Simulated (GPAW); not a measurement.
# Au (Fm-3m) in GPAW: settings compared

Aim: see how the results for Au move with the level of theory and the settings. Levels: RPBE+D3(BJ), RPBE+D4. Tasks: relaxation of cell and atoms.

Everything below comes from runs of GPAW 26.7.0. Logs are shortened: lines on timing, memory, paths and dates and some standing lists are left out, and cuts for length are marked. The log counts tension as positive stress, the text compression.

### 1 Starting point

It takes space group Fm-3m (No. 225, cubic). The conventional cell has a = 4.070 Å, b = 4.070 Å, c = 4.070 Å, α = 90.00°, β = 90.00°, γ = 90.00°. Around Au (site symmetry m-3m) lie 12 Au at 2.88 Å.

### 2 Relaxation of cell and atoms, RPBE+D3(BJ)

Contents of run.py:

```python
from ase import Atoms
from ase.calculators.mixing import SumCalculator
from ase.filters import FrechetCellFilter
from ase.io import write
from ase.optimize import BFGS
from dftd3.ase import DFTD3
from gpaw import GPAW, PW

atoms = Atoms(['Au'],
              cell=[[0.0, 2.035, 2.035],
                    [2.035, 0.0, 2.035],
                    [2.035, 2.035, 0.0]],
              scaled_positions=[[0.0, 0.0, 0.0]],
              pbc=True)

calc = GPAW(mode=PW(600),
            xc='RPBE',
            kpts={'size': (11, 11, 11), 'gamma': True},
            occupations={'name': 'fermi-dirac', 'width': 0.05},
            nbands=14,
            convergence={'density': 1e-05, 'forces': 0.0001},
            maxiter=150,
            txt='gpaw.txt')
atoms.calc = SumCalculator([calc, DFTD3(method='rpbe', damping='d3bj')])
opt = BFGS(FrechetCellFilter(atoms), trajectory='relax.traj', logfile='-')
done = opt.run(fmax=0.01, steps=100)
calc.write('gs.gpw')
write('result.traj', atoms)
print('Converged:', done)
print('Cell:', atoms.cell.cellpar().round(4))
print('Volume:', round(atoms.get_volume(), 4))
print(atoms.get_scaled_positions().round(5))
```

Potentials or basis: the program's PAW data sets (release 1.2.1) made for this functional, pw.

Started as:

```sh
$ OMP_NUM_THREADS=1 python run.py
```

gpaw.txt:

```text
__  _  _
 | _ |_)|_||  |
 |__||  | ||/\| - 26.7.0

Input parameters:
  mode=PW(ecut=600.0),
  convergence={'density': 1e-05, 'forces': 0.0001},
  kpts=MonkhorstPack(size=(11, 11, 11), gamma=True),
  maxiter=150,
  nbands=14,
  occupations=Occupations(name='fermi-dirac', width=0.05),
  xc=XC(name='RPBE')

Diagonalizing LCAO Hamiltonian
Converting LCAO to pw mode

       Au

Atoms  # Å, Bohr magnetons
|   | symbol |        x |        y |        z |    initial magnetic moments |
|---|--------|----------|----------|----------|-----------------------------|
| 0 |     Au | 0.000000 | 0.000000 | 0.000000 | ( 0.0000,  0.0000,  0.0000) |

Unit cell  # Å
| periodic |        x |        y |        z |  lengths |    angles |
|----------|----------|----------|----------|----------|-----------|
|      yes | 0.000000 | 2.035000 | 2.035000 | 2.877925 | 60.000000 |
|      yes | 2.035000 | 0.000000 | 2.035000 | 2.877925 | 60.000000 |
|      yes | 2.035000 | 2.035000 | 0.000000 | 2.877925 | 60.000000 |

Number of symmetries: 48
Symmetry operations  # r_c * U_cc + t_c -> r_c
|    | kind |            matrix            |
|----|------|------------------------------|
|  0 |  σ   |  1, 0, 0,  1, 0,-1,  1,-1, 0 |
|  1 |  C2  |  1, 0, 0,  1,-1, 0,  1, 0,-1 |
|  2 |  E   |  1, 0, 0,  0, 1, 0,  0, 0, 1 |
|  3 |  σ   |  1, 0, 0,  0, 0, 1,  0, 1, 0 |
|  4 |  C4  |  1, 0,-1,  1, 0, 0,  1,-1, 0 |
|  5 |  S6  |  1, 0,-1,  1,-1, 0,  1, 0, 0 |
|  6 |  σ   |  1, 0,-1,  0, 1,-1,  0, 0,-1 |
|  7 |  C3  |  1, 0,-1,  0, 0,-1,  0, 1,-1 |
|  8 |  S6  |  1,-1, 0,  1, 0, 0,  1, 0,-1 |
|  9 |  C4  |  1,-1, 0,  1, 0,-1,  1, 0, 0 |
| 10 |  C3  |  1,-1, 0,  0,-1, 1,  0,-1, 0 |
| 11 |  σ   |  1,-1, 0,  0,-1, 0,  0,-1, 1 |
| 12 |  σ   |  0, 1, 0,  1, 0, 0,  0, 0, 1 |
| 13 |  C4  |  0, 1, 0,  0, 1,-1, -1, 1, 0 |
| 14 |  C3  |  0, 1, 0,  0, 0, 1,  1, 0, 0 |
| 15 |  S6  |  0, 1, 0, -1, 1, 0,  0, 1,-1 |
| 16 |  C2  |  0, 1,-1,  1, 0,-1,  0, 0,-1 |
| 17 |  σ   |  0, 1,-1,  0, 1, 0, -1, 1, 0 |
| 18 |  S4  |  0, 1,-1,  0, 0,-1,  1, 0,-1 |
| 19 |  C4  |  0, 1,-1, -1, 1, 0,  0, 1, 0 |
| 20 |  C3  |  0, 0, 1,  1, 0, 0,  0, 1, 0 |
| 21 |  σ   |  0, 0, 1,  0, 1, 0,  1, 0, 0 |
| 22 |  S6  |  0, 0, 1,  0,-1, 1, -1, 0, 1 |
| 23 |  C4  |  0, 0, 1, -1, 0, 1,  0,-1, 1 |
| 24 |  S4  |  0, 0,-1,  1, 0,-1,  0, 1,-1 |
| 25 |  C3  |  0, 0,-1,  0, 1,-1,  1, 0,-1 |
| 26 |  C2  |  0, 0,-1,  0,-1, 0, -1, 0, 0 |
| 27 |  S6  |  0, 0,-1, -1, 0, 0,  0,-1, 0 |
| 28 |  S4  |  0,-1, 1,  1,-1, 0,  0,-1, 0 |
| 29 |  C4  |  0,-1, 1,  0, 0, 1, -1, 0, 1 |
| 30 |  C2  |  0,-1, 1,  0,-1, 0,  1,-1, 0 |
| 31 |  σ   |  0,-1, 1, -1, 0, 1,  0, 0, 1 |
| 32 |  C3  |  0,-1, 0,  1,-1, 0,  0,-1, 1 |
| 33 |  S6  |  0,-1, 0,  0, 0,-1, -1, 0, 0 |
[... 154 lines left out ...]
Fermi level: 10.291
Eigenvalues  # (at kpt = [0.000, 0.000, 0.000])
| band index |      eig [eV] | occ [0-2] |
|------------|---------------|-----------|
|          0 |         0.331 |     2.000 |
|          1 |         5.486 |     2.000 |
|          2 |         5.486 |     2.000 |
|          3 |         5.486 |     2.000 |
|          4 |         7.016 |     2.000 |
|          5 |         7.016 |     2.000 |
|          6 |        25.879 |     0.000 |
|          7 |        29.800 |     0.000 |
|          8 |        29.800 |     0.000 |
|          9 |        29.800 |     0.000 |
|         10 |        33.858 |     0.000 |
|         11 |        38.332 |     0.000 |
|         12 |        38.332 |     0.000 |
|         13 |        38.332 |     0.000 |

No gap
No difference between direct/indirect transitions

Stress tensor  # eV/Ang^3
|         x |         y |         z |
|-----------|-----------|-----------|
| -0.107043 | -0.000000 |  0.000000 |
| -0.000000 | -0.107043 |  0.000000 |
|  0.000000 |  0.000000 | -0.107043 |

Forces  # eV/Ang
|       x |       y |       z |
|---------|---------|---------|
| 0.00000 | 0.00000 | 0.00000 |  # Au   0

Interpolating wave functions to new cell

       Au

Atoms  # Å, Bohr magnetons
|   | symbol |        x |         y |        z |    initial magnetic moments |
|---|--------|----------|-----------|----------|-----------------------------|
| 0 |     Au | 0.000000 | -0.000000 | 0.000000 | ( 0.0000,  0.0000,  0.0000) |

Unit cell  # Å
| periodic |        x |        y |         z |  lengths |    angles |
|----------|----------|----------|-----------|----------|-----------|
|      yes | 0.000000 | 1.964806 |  1.964806 | 2.778655 | 60.000000 |
|      yes | 1.964806 | 0.000000 |  1.964806 | 2.778655 | 60.000000 |
|      yes | 1.964806 | 1.964806 | -0.000000 | 2.778655 | 60.000000 |

Number of symmetries: 48
Symmetry operations  # r_c * U_cc + t_c -> r_c
|    | kind |            matrix            |
|----|------|------------------------------|
|  0 |  σ   |  1, 0, 0,  1, 0,-1,  1,-1, 0 |
|  1 |  C2  |  1, 0, 0,  1,-1, 0,  1, 0,-1 |
|  2 |  E   |  1, 0, 0,  0, 1, 0,  0, 0, 1 |
|  3 |  σ   |  1, 0, 0,  0, 0, 1,  0, 1, 0 |
|  4 |  C4  |  1, 0,-1,  1, 0, 0,  1,-1, 0 |
|  5 |  S6  |  1, 0,-1,  1,-1, 0,  1, 0, 0 |
|  6 |  σ   |  1, 0,-1,  0, 1,-1,  0, 0,-1 |
|  7 |  C3  |  1, 0,-1,  0, 0,-1,  0, 1,-1 |
|  8 |  S6  |  1,-1, 0,  1, 0, 0,  1, 0,-1 |
|  9 |  C4  |  1,-1, 0,  1, 0,-1,  1, 0, 0 |
| 10 |  C3  |  1,-1, 0,  0,-1, 1,  0,-1, 0 |
| 11 |  σ   |  1,-1, 0,  0,-1, 0,  0,-1, 1 |
| 12 |  σ   |  0, 1, 0,  1, 0, 0,  0, 0, 1 |
| 13 |  C4  |  0, 1, 0,  0, 1,-1, -1, 1, 0 |
| 14 |  C3  |  0, 1, 0,  0, 0, 1,  1, 0, 0 |
| 15 |  S6  |  0, 1, 0, -1, 1, 0,  0, 1,-1 |
| 16 |  C2  |  0, 1,-1,  1, 0,-1,  0, 0,-1 |
| 17 |  σ   |  0, 1,-1,  0, 1, 0, -1, 1, 0 |
| 18 |  S4  |  0, 1,-1,  0, 0,-1,  1, 0,-1 |
| 19 |  C4  |  0, 1,-1, -1, 1, 0,  0, 1, 0 |
| 20 |  C3  |  0, 0, 1,  1, 0, 0,  0, 1, 0 |
| 21 |  σ   |  0, 0, 1,  0, 1, 0,  1, 0, 0 |
| 22 |  S6  |  0, 0, 1,  0,-1, 1, -1, 0, 1 |
| 23 |  C4  |  0, 0, 1, -1, 0, 1,  0,-1, 1 |
| 24 |  S4  |  0, 0,-1,  1, 0,-1,  0, 1,-1 |
| 25 |  C3  |  0, 0,-1,  0, 1,-1,  1, 0,-1 |
| 26 |  C2  |  0, 0,-1,  0,-1, 0, -1, 0, 0 |
| 27 |  S6  |  0, 0,-1, -1, 0, 0,  0,-1, 0 |
| 28 |  S4  |  0,-1, 1,  1,-1, 0,  0,-1, 0 |
| 29 |  C4  |  0,-1, 1,  0, 0, 1, -1, 0, 1 |
| 30 |  C2  |  0,-1, 1,  0,-1, 0,  1,-1, 0 |
| 31 |  σ   |  0,-1, 1, -1, 0, 1,  0, 0, 1 |
| 32 |  C3  |  0,-1, 0,  1,-1, 0,  0,-1, 1 |
| 33 |  S6  |  0,-1, 0,  0, 0,-1, -1, 0, 0 |
[... 154 lines left out ...]
Fermi level: 12.154
Eigenvalues  # (at kpt = [0.000, 0.000, 0.000])
| band index |      eig [eV] | occ [0-2] |
|------------|---------------|-----------|
|          0 |         1.083 |     2.000 |
|          1 |         6.802 |     2.000 |
|          2 |         6.802 |     2.000 |
|          3 |         6.802 |     2.000 |
|          4 |         8.641 |     2.000 |
|          5 |         8.641 |     2.000 |
|          6 |        27.853 |     0.000 |
|          7 |        32.423 |     0.000 |
|          8 |        32.423 |     0.000 |
|          9 |        32.423 |     0.000 |
|         10 |        36.593 |     0.000 |
|         11 |        42.318 |     0.000 |
|         12 |        42.318 |     0.000 |
|         13 |        42.318 |     0.000 |

No gap
No difference between direct/indirect transitions

Stress tensor  # eV/Ang^3
|         x |         y |         z |
|-----------|-----------|-----------|
| -0.295245 | -0.000000 | -0.000000 |
| -0.000000 | -0.295245 |  0.000000 |
| -0.000000 |  0.000000 | -0.295245 |

Forces  # eV/Ang
|        x |       y |        z |
|----------|---------|----------|
| -0.00000 | 0.00000 | -0.00000 |  # Au   0

Interpolating wave functions to new cell

       Au

Atoms  # Å, Bohr magnetons
|   | symbol |        x |         y |         z |    initial magnetic moments |
|---|--------|----------|-----------|-----------|-----------------------------|
| 0 |     Au | 0.000000 | -0.000000 | -0.000000 | ( 0.0000,  0.0000,  0.0000) |

Unit cell  # Å
| periodic |         x |         y |        z |  lengths |    angles |
|----------|-----------|-----------|----------|----------|-----------|
|      yes | -0.000000 |  1.965716 | 1.965716 | 2.779942 | 60.000000 |
|      yes |  1.965716 | -0.000000 | 1.965716 | 2.779942 | 60.000000 |
|      yes |  1.965716 |  1.965716 | 0.000000 | 2.779942 | 60.000000 |

Number of symmetries: 48
Symmetry operations  # r_c * U_cc + t_c -> r_c
|    | kind |            matrix            |
|----|------|------------------------------|
|  0 |  σ   |  1, 0, 0,  1, 0,-1,  1,-1, 0 |
|  1 |  C2  |  1, 0, 0,  1,-1, 0,  1, 0,-1 |
|  2 |  E   |  1, 0, 0,  0, 1, 0,  0, 0, 1 |
|  3 |  σ   |  1, 0, 0,  0, 0, 1,  0, 1, 0 |
|  4 |  C4  |  1, 0,-1,  1, 0, 0,  1,-1, 0 |
|  5 |  S6  |  1, 0,-1,  1,-1, 0,  1, 0, 0 |
|  6 |  σ   |  1, 0,-1,  0, 1,-1,  0, 0,-1 |
|  7 |  C3  |  1, 0,-1,  0, 0,-1,  0, 1,-1 |
|  8 |  S6  |  1,-1, 0,  1, 0, 0,  1, 0,-1 |
|  9 |  C4  |  1,-1, 0,  1, 0,-1,  1, 0, 0 |
| 10 |  C3  |  1,-1, 0,  0,-1, 1,  0,-1, 0 |
| 11 |  σ   |  1,-1, 0,  0,-1, 0,  0,-1, 1 |
| 12 |  σ   |  0, 1, 0,  1, 0, 0,  0, 0, 1 |
| 13 |  C4  |  0, 1, 0,  0, 1,-1, -1, 1, 0 |
| 14 |  C3  |  0, 1, 0,  0, 0, 1,  1, 0, 0 |
| 15 |  S6  |  0, 1, 0, -1, 1, 0,  0, 1,-1 |
| 16 |  C2  |  0, 1,-1,  1, 0,-1,  0, 0,-1 |
| 17 |  σ   |  0, 1,-1,  0, 1, 0, -1, 1, 0 |
| 18 |  S4  |  0, 1,-1,  0, 0,-1,  1, 0,-1 |
| 19 |  C4  |  0, 1,-1, -1, 1, 0,  0, 1, 0 |
| 20 |  C3  |  0, 0, 1,  1, 0, 0,  0, 1, 0 |
| 21 |  σ   |  0, 0, 1,  0, 1, 0,  1, 0, 0 |
| 22 |  S6  |  0, 0, 1,  0,-1, 1, -1, 0, 1 |
| 23 |  C4  |  0, 0, 1, -1, 0, 1,  0,-1, 1 |
| 24 |  S4  |  0, 0,-1,  1, 0,-1,  0, 1,-1 |
| 25 |  C3  |  0, 0,-1,  0, 1,-1,  1, 0,-1 |
| 26 |  C2  |  0, 0,-1,  0,-1, 0, -1, 0, 0 |
| 27 |  S6  |  0, 0,-1, -1, 0, 0,  0,-1, 0 |
| 28 |  S4  |  0,-1, 1,  1,-1, 0,  0,-1, 0 |
| 29 |  C4  |  0,-1, 1,  0, 0, 1, -1, 0, 1 |
| 30 |  C2  |  0,-1, 1,  0,-1, 0,  1,-1, 0 |
| 31 |  σ   |  0,-1, 1, -1, 0, 1,  0, 0, 1 |
| 32 |  C3  |  0,-1, 0,  1,-1, 0,  0,-1, 1 |
| 33 |  S6  |  0,-1, 0,  0, 0,-1, -1, 0, 0 |
[... 152 lines left out ...]
Fermi level: 12.128
Eigenvalues  # (at kpt = [0.000, 0.000, 0.000])
| band index |      eig [eV] | occ [0-2] |
|------------|---------------|-----------|
|          0 |         1.072 |     2.000 |
|          1 |         6.783 |     2.000 |
|          2 |         6.783 |     2.000 |
|          3 |         6.783 |     2.000 |
|          4 |         8.619 |     2.000 |
|          5 |         8.619 |     2.000 |
|          6 |        27.825 |     0.000 |
|          7 |        32.387 |     0.000 |
|          8 |        32.387 |     0.000 |
|          9 |        32.387 |     0.000 |
|         10 |        36.555 |     0.000 |
|         11 |        42.263 |     0.000 |
|         12 |        42.263 |     0.000 |
|         13 |        42.263 |     0.000 |

No gap
No difference between direct/indirect transitions

Stress tensor  # eV/Ang^3
|         x |         y |         z |
|-----------|-----------|-----------|
| -0.292084 | -0.000000 |  0.000000 |
| -0.000000 | -0.292084 |  0.000000 |
|  0.000000 |  0.000000 | -0.292084 |

Forces  # eV/Ang
|       x |       y |       z |
|---------|---------|---------|
| 0.00000 | 0.00000 | 0.00000 |  # Au   0

# Writing to gs.gpw (mode='')
```

It took 23 s on 1 thread of Arm Neoverse V1, shared host; peak memory 0.16 GiB.

What came out:

```yaml
Free_energy: -6.2229 eV
Relaxed_volume: 15.19 Å³/atom
Relaxed_cell: a = 2.780 Å, b = 2.780 Å, c = 2.780 Å, α = 60.00°, β = 60.00°, γ = 60.00°
Space_group_after_relaxing_to_0.05_Å: Fm-3m (No. 225)
Energy_gained_by_relaxing: 134.5 meV/atom
Ionic_steps: 3
Pressure_after_relaxing: -0.1 GPa
Band_gap_on_the_k_mesh: none (metal or under the smearing width)
Dispersion_energy_per_atom: -4.028 eV
```

The path:
```csv
step,energy change (eV),largest force (eV/Å),pressure (GPa),volume (Å³)
1,0.0000,0.0000,-23.36,16.85
2,-0.1344,0.0000,0.35,15.17
3,-0.1345,0.0000,-0.07,15.19
```

Final structure:
```xyz
1
Lattice="0.0000 1.9657 1.9657 1.9657 0.0000 1.9657 1.9657 1.9657 0.0000" Properties=species:S:1:pos:R:3 pbc="T T T"
Au    0.0000    0.0000    0.0000
```

Caveat: with this Au data set, volumes or pressures lay over 1.5 % or 2 GPa off other programs in two to four cells of ten; the real-space grid changes only in steps as the cell moves; pairwise dispersion overbinds metals, which lowers pressure and volume.

### 3 Relaxation of cell and atoms, RPBE+D4

Contents of run.py:

```python
from ase.calculators.mixing import SumCalculator
from ase.filters import FrechetCellFilter
from ase.io import read, write
from ase.optimize import BFGS
from dftd4.ase import DFTD4
from gpaw import GPAW, PW

atoms = read('Au.xyz')

calc = GPAW(mode=PW(600),
            xc='RPBE',
            kpts={'size': (11, 11, 11), 'gamma': True},
            occupations={'name': 'fermi-dirac', 'width': 0.05},
            nbands=14,
            convergence={'density': 1e-05, 'forces': 0.0001},
            maxiter=150,
            txt='gpaw.txt')
atoms.calc = SumCalculator([calc, DFTD4(method='rpbe')])
opt = BFGS(FrechetCellFilter(atoms), trajectory='relax.traj', logfile='-')
done = opt.run(fmax=0.01, steps=60)
calc.write('gs.gpw')
write('result.traj', atoms)
print('Converged:', done)
print('Cell:', atoms.cell.cellpar().round(4))
print('Volume:', round(atoms.get_volume(), 4))
print(atoms.get_scaled_positions().round(5))
```

Contents of Au.xyz:

```xyz
1
Lattice="0.0000000000 2.0350000000 2.0350000000 2.0350000000 0.0000000000 2.0350000000 2.0350000000 2.0350000000 0.0000000000" Properties=species:S:1:pos:R:3 pbc="T T T"
Au     0.0000000000      0.0000000000      0.0000000000
```

Potentials or basis: the program's PAW data sets (release 1.2.1) made for this functional, pw.

Started as:

```sh
$ OMP_NUM_THREADS=1 python run.py
```

It took 35 s on 1 thread of Arm Neoverse V1, shared host; peak memory 0.16 GiB.

Results (log left out):

```
Free energy                            : -3.8391 eV
Relaxed volume                         : 17.39 Å³/atom
Relaxed cell                           : a = 2.908 Å, b = 2.908 Å, c = 2.908 Å, α = 60.00°, β = 60.00°, γ = 60.00°
Space group after relaxing (to 0.05 Å) : Fm-3m (No. 225)
Energy gained by relaxing              : 9.5 meV/atom
Ionic steps                            : 3
Pressure after relaxing                : 0.1 GPa
Band gap on the k mesh                 : none (metal or under the smearing width)
Dispersion energy per atom             : -1.281 eV
```

The path:
| step | energy change (eV) | largest force (eV/Å) | pressure (GPa) | volume (Å³) |
| --- | --- | --- | --- | --- |
| 1 | 0.0000 | 0.0000 | 5.59 | 16.85 |
| 2 | -0.0090 | 0.0000 | 1.04 | 17.28 |
| 3 | -0.0095 | 0.0000 | 0.06 | 17.39 |

Final structure:
```cif
data_structure
_symmetry_space_group_name_H-M 'P 1'
_symmetry_Int_Tables_number 1
_cell_length_a 2.9080
_cell_length_b 2.9080
_cell_length_c 2.9080
_cell_angle_alpha 60.000
_cell_angle_beta 60.000
_cell_angle_gamma 60.000
_cell_volume 17.39
loop_
_atom_site_label
_atom_site_type_symbol
_atom_site_fract_x
_atom_site_fract_y
_atom_site_fract_z
_atom_site_occupancy
Au1 Au 0.00000 0.00000 0.00000 1
```

Levels at points of the mesh, in eV from the Fermi level:
```tsv
k point	band 3	band 4	band 5	band 6	band 7	band 8	band 9	band 10
(0.00, 0.00, 0.00)	-4.67	-4.67	-3.22	-3.22	15.53	19.26	19.26	19.26
```

Caveat: with this Au data set, volumes or pressures lay over 1.5 % or 2 GPa off other programs in two to four cells of ten; the real-space grid changes only in steps as the cell moves; pairwise dispersion overbinds metals, which lowers pressure and volume.
